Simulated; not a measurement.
Sr2HfO4 in 7 trial structures

Sr2HfO4 was placed in 7 structures, taken from a database of computed structures, borrowed from other compounds or built from prototypes, and relaxed with PBEsol and then r2SCAN+rVV10 in a PAW code, symmetry kept. Energies are static, from a final single point; gaps are the least over its mesh and special points. Computed values for non-magnetic cells; some structures come from databases, others from prototypes and may be hypothetical.

```
                         start  ends in  volume (Å³/atom)  energy, r2SCAN+rVV10 (meV/atom)  gap, r2SCAN+rVV10 (eV)     shaken (PBEsol)
        K2PdCl4 type (No. 123)   P4/mmm             17.34                              762                   metal       falls 600 meV
         Ti2NiS4 type (No. 12)     C2/m             14.35                              124                    2.88  returns (14 atoms)
database cell I4/mmm (7 atoms)   I4/mmm             15.09                                0                    4.28  returns (14 atoms)
         Cu2WS4 type (No. 111)    P-42m             18.99                              531                    3.64       falls 389 meV
        Cu2HgI4 type (No. 121)    I-42m             21.94                              322                    3.76  returns (14 atoms)
         Al2ZnS4 type (No. 82)      I-4             22.44                              383                    3.40  returns (14 atoms)
          Zr2FeS4 type (No. 8)     Imm2             17.08                              224                    3.78        falls 46 meV
```
Energies count from the lowest cell; the last column tells what a randomly displaced small cell does when relaxed without symmetry, which tests only the distortions that fit it.

Of the symmetric cells the lowest is the one started from database cell I4/mmm (7 atoms), which ends in I4/mmm (No. 139), 124 meV an atom below the next (Ti2NiS4 type (No. 12)). Other structures, not tried here, could lie lower.

The falls are PBEsol's, in meV an atom on the shaken cell's own mesh; a cell that falls isn't a minimum, and its place in the table may change once it distorts.

The cells in order of energy (the first three):
- database cell I4/mmm (7 atoms): I4/mmm, 15.09 Å³ an atom. Sr is surrounded by 9 O at 2.39–2.89 Å; Hf is surrounded by 6 O at 2.04–2.09 Å; O is surrounded by 2 Hf at 2.04 Å and 4 Sr at 2.77 Å; O is surrounded by 1 Hf at 2.09 Å and 5 Sr at 2.39–2.89 Å.
- Ti2NiS4 type (No. 12): C2/m, 14.35 Å³ an atom. Sr is surrounded by 7 O at 2.49–2.72 Å; Hf is surrounded by 6 O at 2.04–2.15 Å; O is surrounded by 1 Hf at 2.04 Å and 4 Sr at 2.49–2.72 Å; O is surrounded by 2 Hf at 2.15 Å and 3 Sr at 2.55–2.59 Å.
- Zr2FeS4 type (No. 8): Imm2, 17.08 Å³ an atom. Around Sr lie 4 O at 2.37–2.49 Å; around Hf lie 5 O at 1.92–2.09 Å; around O lie 1 Hf at 2.08 Å and 3 Sr at 2.37–2.49 Å; around O lie 1 Hf at 1.92 Å and 2 Sr at 2.37 Å; around O lie 2 Hf at 2.09 Å.

The lowest symmetric cell:
```
Sr Hf O
1.0
    -2.03840    2.03840    6.35620
     2.03840   -2.03840    6.35620
     2.03840    2.03840   -6.35620
Sr Hf O
2 1 4
Direct
  0.64730 0.64730 0.00000
  0.35270 0.35270 0.00000
  0.00000 0.00000 0.00000
  0.50000 0.00000 0.50000
  0.00000 0.50000 0.50000
  0.83542 0.83542 0.00000
  0.16458 0.16458 0.00000
```

Spin-orbit coupling is left out, which matters wherever the heavy atoms make up the band edges.

Wall-clock times: r2SCAN+rVV10 single point (7 runs, 7 atoms), 26 s to 1.7 min each on 2 threads; r2SCAN+rVV10 relaxation (7 runs, 7 atoms), 68 s to 6 min each on 2 threads; PBEsol relaxation (14 runs, 7 to 14 atoms), 29 s to 6.5 min each on 2 threads, plus one NVIDIA H100 GPU for 7 of the runs. They ran on 2 threads of AMD EPYC 7R13 (Zen 3), plus one NVIDIA H100 GPU for 7 of the runs. This isn't a like-for-like benchmark. The hosts were shared with other jobs. The program was a development build.
